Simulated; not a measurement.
Level of theory: DFT PBE, scalar-relativistic, plane waves, PAW, and for the lanthanide a 4f-in-core norm-conserving potential. Settings: cutoff 690 eV, Γ-centred meshes spaced at most about 0.3 Å⁻¹, and about 0.25 Å⁻¹ or finer for metals (2π included), Gaussian smearing. No spin polarisation.

Each guess is relaxed in cell and atoms at zero pressure, on a coarse mesh first where it starts far from rest and then on a converged one. The steps can't lower the symmetry of the start, but it can rise. Energies are static (0 K, no zero-point motion).

Two unrelaxed guesses for TmB4:

Guess 1.

```
CELL_PARAMETERS angstrom
0.00000 3.19872 3.19872
3.19872 0.00000 3.19872
3.19872 3.19872 0.00000
ATOMIC_POSITIONS crystal
Tm 0.25000 0.25000 0.25000
B 0.91556 0.91556 0.91556
B 0.91556 0.91556 0.25333
B 0.91556 0.25333 0.91556
B 0.25333 0.91556 0.91556
```

Guess 2.

```
CELL_PARAMETERS angstrom
-2.68866 2.68866 1.66399
2.68866 -2.68866 1.66399
2.68866 2.68866 -1.66399
ATOMIC_POSITIONS crystal
Tm 0.00000 0.00000 0.00000
B 0.60000 0.20000 0.80000
B 0.80000 0.60000 0.40000
B 0.40000 0.80000 0.20000
B 0.20000 0.40000 0.60000
```

Problem. Which guess leads to the lower structure, and by how much?

Solution. Guess 2 ends lower, by 198 meV/atom. Guess 1: F-43m at 13.1 Å³/atom → F-43m at 10.5 Å³/atom; Guess 2: I4/m at 9.6 Å³/atom → I4/mmm at 10.4 Å³/atom. Counting B atoms around Tm (those within 1.25 times the shortest such distance or 1.15 times the sum of covalent radii, 1.27 where that leaves under three; a plus sign parts nearer from farther groups), the end of guess 1 has Tm 12 and the end of guess 2 has Tm 8+8. The end of guess 2 holds B–B chains (shortest 1.69 Å); in the end of guess 1 the shortest B–B distance is 2.08 Å, near bonding range too. End of guess 1. Conventional cell: a = 5.938 Å. Tm has 12 B at 2.46 Å; B has 6 B at 2.08–2.11 Å and 3 Tm at 2.46 Å. End of guess 2. Conventional cell: a = 5.950 Å, c = 2.950 Å. Around Tm lie 8 B at 2.59 Å, 2 Tm at 2.95 Å and 8 B at 3.09 Å; B has 1 B at 1.69 Å, 4 B at 1.90 Å and 2 Tm at 2.59 Å.

Cells without such a test can be saddle points. Shaken at random and relaxed again, the end of guess 2 falls into a cell with space group C2/m (No. 12), 0.72 eV/atom lower, so it is a saddle point or a shallow minimum. Neither end is the lowest form computed: that has space group P4/mbm (No. 127), is reached from a Materials Project cell and lies 0.98 eV/atom below the better end. Even the lowest of the cells shown lies +0.41 eV/atom against the elements. Some structure types and database cells were kept out of the candidates from the start, so a known form may be missing.

The lanthanide is trivalent by construction, without f bands, f moments or other valences. The reference runs of the other elements, and any phases without the lanthanide, used 420 eV, which shifts energies against them by under 10 meV/atom. The lanthanide's reference is the lowest of its hcp, dhcp and fcc cells.
